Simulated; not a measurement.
# CaH2O2 (Portlandite) (P-3m1): a series of runs, part 2 of 2

Earlier steps stand in the parts before.

## (3) Band structure, PBE0

input

```
crystal:
  lattice:
    - [3.589, 0.0, 0.0]
    - [-1.7945, 3.1081651742, 0.0]
    - [0.0, 0.0, 4.911]
  atoms:
    - { symbol: Ca, position: [0.0, 0.0, 0.0] }
    - { symbol: O, position: [0.6666666667, 0.3333333333, 0.2341] }
    - { symbol: O, position: [0.3333333333, 0.6666666667, 0.7659] }
    - { symbol: H, position: [0.6666666667, 0.3333333333, 0.4285] }
    - { symbol: H, position: [0.3333333333, 0.6666666667, 0.5715] }
hamiltonian:
  xc: pbe0
  pseudopotentials: { kind: paw }
kpoints:
  mp_grid: { grid: [6, 6, 4] }
  band_path:
    path:
      - [[0.0, 0.0, 0.0], [0.5, 0.0, 0.0], [0.3333333333, 0.3333333333, 0.0], [0.0, 0.0, 0.0], [0.0, 0.0, 0.5], [0.5, 0.0, 0.5], [0.3333333333, 0.3333333333, 0.5], [0.0, 0.0, 0.5]]
      - [[0.5, 0.0, 0.5], [0.5, 0.0, 0.0]]
      - [[0.3333333333, 0.3333333333, 0.0], [0.3333333333, 0.3333333333, 0.5]]
    npoints: 4
scf:
  occupations: { method: fermi_dirac, width: 0.05 }
  n_extra_bands: 12
output:
  forces: true
  stress: true
  eigenvalues: true
  fatbands: false
```

Potentials or basis: built-in PAW.

Standard output:

```text
Warning: output.stress: scf.convergence.dr2_threshold = 1e-7 eV (the SCF's general default) is looser than the 5e-10 eV advised for a printed stress (1e-10 eV for each atom of the cell: 5). What an SCF threshold leaves in a stress goes as its square root, and in the free energy as the threshold itself, and one threshold admits the most on a small cell: of the crystals measured, under no hybrid functional and no lock of the moments, on runs that ended without the residual-converged pass, on stresses that held no estimate of that error, the worst erred by over 100 MPa in a component at 1e-7 eV an atom and by under 5 at 1e-10. Set scf.convergence.dr2_threshold to 5e-10 eV or tighter. The threshold is an SCF's pass mark: one that does not reach it within its budget of iterations ends unconverged, or closes short of it on a stop that the run arms, and scf.convergence.dr2_threshold's page says what that costs each kind of run
Warning: output.stress: scf.exx.energy_threshold = 1e-6 eV is looser than the 5e-8 eV advised for a stress under a hybrid functional (1e-8 eV for each atom of the cell: 5). Every SCF of the exchange loop can meet its threshold on dr2 while the loop round them stops early: no threshold on dr2 bounds what that leaves in the stress. Set scf.exx.energy_threshold to 5e-8 eV or tighter. The threshold is the loop's pass mark: a loop that does not reach it within its budget of cycles ends unconverged, and scf.exx.energy_threshold's page has the law
scf.n_extra_bands = 12 over 12 filled bands (N_el = 24.0): the run solves 24 bands
GPUs: using 1 of 1 available (devices: 1).
Engine: dft, x86_64-unknown-linux-gnu
Pseudopotentials: kind: paw
Pseudopotential: Ca, paw, valence charge 10, recommended cutoff 420 eV (normal), Ca.paw
Pseudopotential: O, paw, valence charge 6, recommended cutoff 420 eV (normal), O.paw
Pseudopotential: H, paw, valence charge 1, recommended cutoff 420 eV (normal), H.paw
Functional definition: PBE0
  parameter a = 0.25
  parameter kappa = 0.804
  parameter beta = 0.06672455060314922
  exchange = (1 - a)*pbe_x(kappa = kappa, mu = beta*pi^2/3) + a*exact_x
  correlation = pbe_c(beta = beta)
device memory: the entry about to start is reckoned to put 0.7 GiB on a device that reports 40.5 GiB free (of which the cap on the GPU budget leaves the run 18.0 GiB)
GPU FFT provider: cuFFT
GPU libraries: cuBLAS 13.8.2, cuFFT 12.4.0, cuSOLVER 12.3.4
Crystal: 5 atoms, lattice volume = 54.783 Å³
Basis set: ecut = 420 eV, 1055 PW (Γ), exchange–correlation on 48×48×72 points (8 copies of the dense FFT grid, shifted against one another)
Bands: 24, of which v1, the nominal top of the filled ones, is band 12 counted from 1 (11 counted from 0)
Symmetry: 12 space group operations
Space group: P-3m1 (ITA 164), of the structure as read, at distance tolerance 3.8e-5 Å
k-points: 24 of 144
Non-local potential: Ca, projectors of the file, l = 0: 3, l = 1: 2, l = 2: 2
Non-local potential: O, projectors of the file, l = 0: 2, l = 1: 2, l = 2: 1
Non-local potential: H, projectors of the file, l = 0: 2, l = 1: 1
PAW form: soft (Blöchl's): semilocal exchange-correlation on the pseudo side does not see the compensation charge
[... 54 lines left out ...]
Stability not checked: this state was not tested for a lower state beside it, because the functional holds exact exchange (a hybrid, or Hartree-Fock), whose exchange loop this test does not read (fock_operator; see scf.lower_state_search)
Free energy (F): -2988.920607 eV
Frozen-core exchange: fock
Harris-Foulkes:  -2988.920607 eV  (|F-HF|=3.54e-9)
Internal energy: -2988.920607 eV  (E = F + TS)
E sigma→0 (E₀):  -2988.920607 eV
Fermi energy:    4.607525 eV
--- Per-component energies (eV) ---
  E_band       = -263.916465
  E_kinetic    = 662.083467
  E_local      = -1675.006188  (includes V_loc(G=0)·N_el)
  E_nonlocal   = 161.119730
  E_hartree    = 584.713616
  E_xc         = -234.729352
  E_vxc        = -296.593681  (∫ρ·V_xc dr)
  E_exx        = -81.795088  (= α·E_x^exact, valence–valence)
  E_paw        = -1165.818508  (= ΣΔE_a)
  E_vpaw       = -121.356708  (= ΣTr[D̂ρ^β])
  E_aug_tail   = 0.002419  (compensation charges beyond the density's cutoff)
  E_ewald      = -1239.294773
  E_core_change = -0.195930  (= ΣΔE_core)
  E_smearing   = -0.000000  (= −TS)
  E_closure    = 0.000000  (closes the sum)
  Σ components = -2988.920607   (vs F -2988.920607, Δ=0.00e0)
--- Forces (eV/Å), atoms counted from 1 ---
  atom   1  Ca    -0.00000000     0.00000000     0.00000000
  atom   2  O     -0.00000000     0.00000000    -0.29190663
  atom   3  O      0.00000000     0.00000000     0.29190663
  atom   4  H      0.00000000     0.00000000     0.20831990
  atom   5  H     -0.00000000     0.00000000    -0.20831990
  max |Σ_I F_I| component: 5.55e-17 eV/Å
--- Stress (GPa, compression-positive) ---
        0.099045       0.000000       0.000000
       -0.000000       0.099045       0.000000
        0.000000      -0.000000       1.186444
  P = ⅓ Tr σ = 0.4615 GPa (4.615 kbar)
--- Band table (eV; the first three rows and the last of 24) ---
  k-point 0: bands = ["-38.2885", "-18.5492", "-17.7133", "-17.7133", "-17.6192", "-16.2262", "-4.5195", "-2.3624", "0.0399", "0.0399", "1.2083", "1.2083", "7.9381", "11.7479", "12.2029", "12.2429", "12.2429", "14.0966", "14.0966", "17.1122", "19.7522", "19.7522", "21.3787", "21.9931"]
  k-point 1: bands = ["-38.2884", "-18.6464", "-17.7130", "-17.7130", "-17.4129", "-16.3446", "-4.2642", "-2.7479", "0.1150", "0.1150", "1.1094", "1.1094", "8.5974", "11.5050", "12.1445", "12.1445", "12.5383", "14.2206", "14.2206", "16.4013", "19.8178", "20.1207", "20.1207", "21.0539"]
  k-point 2: bands = ["-38.2882", "-18.7234", "-17.7128", "-17.7128", "-17.1778", "-16.5122", "-3.7129", "-3.4220", "0.2081", "0.2081", "0.9929", "0.9929", "9.5320", "11.2507", "12.0508", "12.0508", "12.3811", "14.3499", "14.3499", "16.6143", "18.0142", "20.2864", "20.4765", "20.4765"]
  k-point 23: bands = ["-38.2428", "-18.5130", "-18.5130", "-17.8704", "-16.5935", "-16.5935", "-3.4302", "-3.4302", "0.0874", "0.0874", "0.1222", "0.3284", "12.1023", "12.1023", "12.5443", "13.1596", "13.2627", "13.2627", "14.5990", "14.5990", "17.9799", "17.9799", "18.3694", "23.0792"]
```

bands.tsv:

```text
# k_distance	band_0	band_1	band_2	band_3	band_4	band_5	band_6	band_7	band_8	band_9	band_10	band_11	band_12	band_13	band_14	band_15	band_16	band_17	band_18	band_19	band_20	band_21	band_22	band_23
# fermi_ev = 4.607531
[... 57 lines left out ...]
7.282056	-42.850363	-23.123410	-23.123410	-22.476914	-21.197221	-21.197221	-8.023618	-8.023618	-4.672025	-4.541306	-4.541306	-4.085411	7.301986	7.301986	7.363389	8.736702	8.736702	9.291689	10.110347	10.110347	13.539801	13.539801	13.777170	18.371536
7.441982	-42.850340	-23.120545	-23.120545	-22.477914	-21.201049	-21.201049	-8.037719	-8.037719	-4.520114	-4.520114	-4.485304	-4.279116	7.494743	7.494743	7.936730	8.552069	8.655165	8.655165	9.991443	9.991443	13.372374	13.372374	13.761906	18.471709
```

Wall time 35 s (1 × NVIDIA H100 80GB HBM3 with 2 threads of AMD EPYC 7R13 (Zen 3), shared host); peak memory 2.2 GiB.

Results:

* Free energy: -2988.9206 eV
* Pressure: 0.5 GPa
* Largest force: 0.292 eV/Å
* Band gap on the k mesh: 6.73 eV, direct
* Band gap along the path: 6.73 eV, direct

Forces in eV/Å, atoms in the order of the input:
```
Ca   0.000  0.000  0.000
O    0.000  0.000 -0.292
O    0.000  0.000  0.292
H    0.000  0.000  0.208
H    0.000  0.000 -0.208
```

Stress tensor (GPa, compression positive):
```
0.10 0.00 0.00
0.00 0.10 0.00
0.00 0.00 1.19
```

Levels at the corners of the path, in eV from the valence-band top:
```
point  band 8  band 9  band 10  band 11  band 12  band 13  band 14  band 15  band 16  band 17
    Γ   -3.57   -1.17    -1.17     0.00     0.00     6.73    10.54    10.99    11.03    11.03
    M   -4.49   -2.01    -0.90    -0.74    -0.64     8.79    10.14    10.46    12.36    12.69
    K   -4.54   -1.69    -1.27    -1.27    -0.23     9.66    10.00    10.00    12.27    12.27
    Γ   -3.57   -1.17    -1.17     0.00     0.00     6.73    10.54    10.99    11.03    11.03
    A   -4.63   -1.00    -1.00    -0.22    -0.22     8.32    10.04    10.84    10.84    11.17
    L   -4.46   -1.38    -1.02    -1.00    -0.35     9.68    10.58    11.08    11.90    12.31
    H   -4.64   -1.12    -1.12    -1.09    -0.88    10.89    10.89    11.34    11.95    12.05
    A   -4.63   -1.00    -1.00    -0.22    -0.22     8.32    10.04    10.84    10.84    11.17
    L   -4.46   -1.38    -1.02    -1.00    -0.35     9.68    10.58    11.08    11.90    12.31
    M   -4.49   -2.01    -0.90    -0.74    -0.64     8.79    10.14    10.46    12.36    12.69
    K   -4.54   -1.69    -1.27    -1.27    -0.23     9.66    10.00    10.00    12.27    12.27
    H   -4.64   -1.12    -1.12    -1.09    -0.88    10.89    10.89    11.34    11.95    12.05
```

Caveat: the pressure holds a Pulay correction of +0.4 GPa for the finite cutoff; the PAW data sets come from PBE, with cores solved anew for the run's functional, which leaves a small shift of forces and pressure; the thresholds are loose for stress.
